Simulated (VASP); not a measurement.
Set up this calculation in VASP 6.6.1, as an ASE script.

```
Task                   : single point
Functional             : RPBE
Potentials or basis    : VASP PAW PBE potentials, release 64 (Te, Ni)
Cutoff                 : 520 eV
k mesh                 : 8 × 8 × 5
Occupations            : gaussian, width 0.05 eV
Spin                   : collinear spin, ferromagnetic start
Starting moments       : [0.0, 0.0, 1.0, 1.0] μB
Further INCAR settings : ALGO = Fast; EDIFF = 1.00e-06
```

The structure of NiTe (Imgreite) lies in NiTe.cif:

```cif
data_NiTe
_cell_length_a 3.95700000
_cell_length_b 3.95700000
_cell_length_c 5.35400000
_cell_angle_alpha 90.00000000
_cell_angle_beta 90.00000000
_cell_angle_gamma 120.00000000
_space_group_name_H-M_alt 'P1'
_space_group_name_Hall 'P 1'
_space_group_IT_number 1
loop_
_space_group_symop_operation_xyz
'x,y,z'
loop_
_atom_site_label
_atom_site_type_symbol
_atom_site_symmetry_multiplicity
_atom_site_Wyckoff_symbol
_atom_site_fract_x
_atom_site_fract_y
_atom_site_fract_z
_atom_site_occupancy
Te1 Te 1 a 0.6666666667 0.3333333333 0.7500000000 1
Te2 Te 1 a 0.3333333333 0.6666666667 0.2500000000 1
Ni1 Ni 1 a 0.0000000000 0.0000000000 0.5000000000 1
Ni2 Ni 1 a 0.0000000000 0.0000000000 0.0000000000 1
```

One way to write it, as run:

run.py

```python
from ase.calculators.vasp import Vasp
from ase.dft.bandgap import bandgap
from ase.io import read

atoms = read('NiTe.cif')
atoms.set_initial_magnetic_moments([0.0, 0.0, 1.0, 1.0])
calc = Vasp(
    directory='calc',
    xc='rpbe',
    pp='PBE',
    setups='recommended',
    prec='Accurate',
    encut=520,
    ediff=1e-06,
    ismear=0,
    sigma=0.05,
    lreal=False,
    lasph=True,
    nelm=100,
    algo='Fast',
    isif=2,
    lwave=False,
    lcharg=False,
    ispin=2,
    lorbit=11,
    lmaxmix=4,
    kpts=[8, 8, 5],
    gamma=True,
)
atoms.calc = calc

print('energy (eV):', atoms.get_potential_energy())
print('free energy (eV):', atoms.get_potential_energy(force_consistent=True))
print('forces (eV/A):')
print(atoms.get_forces())
print('stress (eV/A^3, Voigt):', atoms.get_stress())
print('Fermi level (eV):', calc.get_fermi_level())
print('moment (muB):', atoms.get_magnetic_moment())
print('site moments (muB):', atoms.get_magnetic_moments())
gap, top, bottom = bandgap(calc)
print('band gap (eV):', gap, 'from (spin, k, band)', top, 'to', bottom)
```

Potentials or basis: VASP PAW PBE potentials, release 64 (Te, Ni).

The run is started by

```console
$ python run.py
```

It gave:

```yaml
Pressure: 5.5 GPa
Band_gap_on_the_k_mesh: none (metal or under the smearing width)
Net_moment: 0.00 μB per cell
Valence_electrons_inside_the_program's_atomic_spheres: Te 3.36; Ni 9.28
```

Caveat: the PAW data sets were made with another functional, which shifts forces and pressure a little.

Run time: 76 s on 1 thread of Intel(R) Xeon(R) Platinum 8488C (Sapphire Rapids), with other jobs on the host, peak memory 0.25 GiB.
